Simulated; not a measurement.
Polymorphs of Ta3Ge

All numbers below come from an electronic-structure code, DFT PBE, scalar-relativistic, plane waves, PAW. All cells share a 420 eV cutoff and Γ-centred k meshes spaced at most 0.3 Å⁻¹ (0.19 for metals, 2π included).

These are static lattice energies at zero pressure. The comparison covers the computed candidates alone. The k mesh leaves about 4 meV/atom of noise in metals. Spin–orbit coupling is left out. No run is spin-polarised.

```json
{"#": "1", "started from": "database cell", "space group": "P4_2/n (No. 86)", "atoms": "32", "V (Å³/atom)": "17.5", "ΔE (meV/atom)": "0", "gap on mesh (eV)": "0.00"}
{"#": "2", "started from": "sites of a reported Cu3Pd cell", "space group": "P4/mmm (No. 123)", "atoms": "4", "V (Å³/atom)": "17.3", "ΔE (meV/atom)": "182", "gap on mesh (eV)": "0.00"}
{"#": "3", "started from": "Cu3Au (L1_2) type", "space group": "Pm-3m (No. 221)", "atoms": "4", "V (Å³/atom)": "17.4", "ΔE (meV/atom)": "210", "gap on mesh (eV)": "0.00"}
{"#": "4", "started from": "ReO3 type", "space group": "Pm-3m (No. 221)", "atoms": "4", "V (Å³/atom)": "27.6", "ΔE (meV/atom)": "2383", "gap on mesh (eV)": "0.00"}
```

The lowest structure: Space group P4_2/n (No. 86), tetragonal, a = 10.309 Å, c = 5.272 Å. Around Ta on Wyckoff site g (8 atoms of the primitive cell) lie 4 Ge at 2.62–2.71 Å, 2 Ta at 2.89–2.91 Å and 6 Ta at 3.10–3.21 Å; Ta on Wyckoff site g (8 atoms of the primitive cell) has 2 Ge at 2.64–2.70 Å, 1 Ta at 2.69 Å and 11 Ta at 2.99–3.25 Å; around Ta on Wyckoff site g (8 atoms of the primitive cell) lie 2 Ge at 2.62–2.69 Å, 1 Ge at 2.88 Å and 10 Ta at 2.89–3.24 Å (next Ta at 3.62 Å); around Ge lie 8 Ta at 2.62–2.71 Å and 1 Ta at 2.88 Å. Its energy against the elements is -0.28 eV/atom. Energies over the elements count from the lowest elemental structures computed at the same level, with no empirical corrections.

```
Ta Ge
1.0
    10.30902    0.00000    0.00000
     0.00000   10.30902    0.00000
     0.00000    0.00000    5.27174
Ta Ge
24 8
Direct
  0.64967 0.51755 0.72041
  0.98245 0.14967 0.22041
  0.41479 0.09884 0.53239
  0.90116 0.41479 0.46761
  0.81194 0.71246 0.48580
  0.21246 0.68806 0.98580
  0.85033 0.98245 0.77959
  0.71246 0.18806 0.51420
  0.59884 0.08521 0.03239
  0.14967 0.01755 0.77959
  0.35033 0.48245 0.72041
  0.78754 0.31194 0.98580
  0.48245 0.64967 0.27959
  0.08521 0.40116 0.96761
  0.31194 0.21246 0.01420
  0.51755 0.35033 0.27959
  0.01755 0.85033 0.22041
  0.40116 0.91479 0.03239
  0.68806 0.78754 0.01420
  0.91479 0.59884 0.96761
  0.09884 0.58521 0.46761
  0.28754 0.81194 0.51420
  0.18806 0.28754 0.48580
  0.58521 0.90116 0.53239
  0.79638 0.97158 0.28301
  0.52842 0.29638 0.78301
  0.02842 0.79638 0.71699
  0.47158 0.70362 0.78301
  0.97158 0.20362 0.71699
  0.29638 0.47158 0.21699
  0.20362 0.02842 0.28301
  0.70362 0.52842 0.21699
```

The second: Space group P4/mmm (No. 123), tetragonal, a = 4.375 Å, c = 3.623 Å. Ta on Wyckoff site e (2 atoms of the primitive cell) has 4 Ge at 2.84 Å, 4 Ta at 2.84 Å, 4 Ta at 3.09 Å and 2 Ta at 3.62 Å; Ta on Wyckoff site c (1 atom of the primitive cell) is coordinated by 8 Ta at 2.84 Å, 4 Ge at 3.09 Å and 2 Ta at 3.62 Å; Ge has 8 Ta at 2.84 Å, 4 Ta at 3.09 Å and 2 Ge at 3.62 Å.

Time and hardware: 8 of the runs behind this needed 1.4 s to 11 min of wall time each (median 52 s), on 1 to 4 threads of Arm Neoverse V1 or Arm Neoverse V2 (where recorded). Launch command of the longest: `dft run input.yaml --threads 4 --pin off --max-ram 10240MiB --backend cpu --events-out ev --progress --plain --runs-dir out`. Some hosts were shared, so the times are rough. The program was a development build.
